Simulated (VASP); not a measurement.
Crystal: Ti3AlN.

```
CELL_PARAMETERS angstrom
4.11701 0.00000 0.00000
0.00000 4.11701 0.00000
0.00000 0.00000 4.11701
ATOMIC_POSITIONS crystal
Ti 0.00000 0.50000 0.50000
Ti 0.50000 0.50000 0.00000
Ti 0.50000 0.00000 0.50000
Al 0.00000 0.00000 0.00000
N 0.50000 0.50000 0.50000
```

The cell comes from a database or a generator and needn't be the stable form of this composition.

| Property | Result |
| --- | --- |
| Program | VASP 6.6.1 |
| Task | relaxation of cell and atoms |
| Functional | RPBE |
| Potentials or basis | VASP PAW PBE potentials, release 64 (Ti_sv, Al, N_s) |
| Cutoff | 480 eV |
| k mesh | 7 × 7 × 7 |
| Occupations | gaussian, width 0.1 eV |
| Spin | no spin polarisation |

At the start: pressure 4.6 GPa; volume 13.96 Å³/atom.

Where does the relaxation end?

Over 4 steps the energy falls by 5.9 meV/atom and the volume is 14.36 Å³/atom (+2.9 %); space group Pm-3m (No. 221, to 0.05 Å).

Step by step:
```csv
step,energy change (eV),largest force (eV/Å),pressure (GPa),volume (Å³)
1,0.0000,0.0000,4.56,69.78
2,-0.0065,0.0000,4.06,70.02
3,-0.0296,0.0000,-0.46,72.00
4,-0.0297,0.0000,0.05,71.79
```

Final structure:
```yaml
crystal:
  lattice:
    - [4.15618, 0.00000, 0.00000]
    - [0.00000, 4.15618, 0.00000]
    - [0.00000, 0.00000, 4.15618]
  atoms:
    - { symbol: Ti, position: [0.00000, 0.50000, 0.50000] }
    - { symbol: Ti, position: [0.50000, 0.50000, 0.00000] }
    - { symbol: Ti, position: [0.50000, 0.00000, 0.50000] }
    - { symbol: Al, position: [0.00000, 0.00000, 0.00000] }
    - { symbol: N, position: [0.50000, 0.50000, 0.50000] }
```

Caveat: the PAW data sets were made with another functional, which shifts forces and pressure a little.

Run time: the RPBE cell relaxation behind this (5 atoms in its input) took 5 min on one MPI rank of Intel Xeon 6975P-C (Granite Rapids). The host was shared with other jobs, which can slow a run.
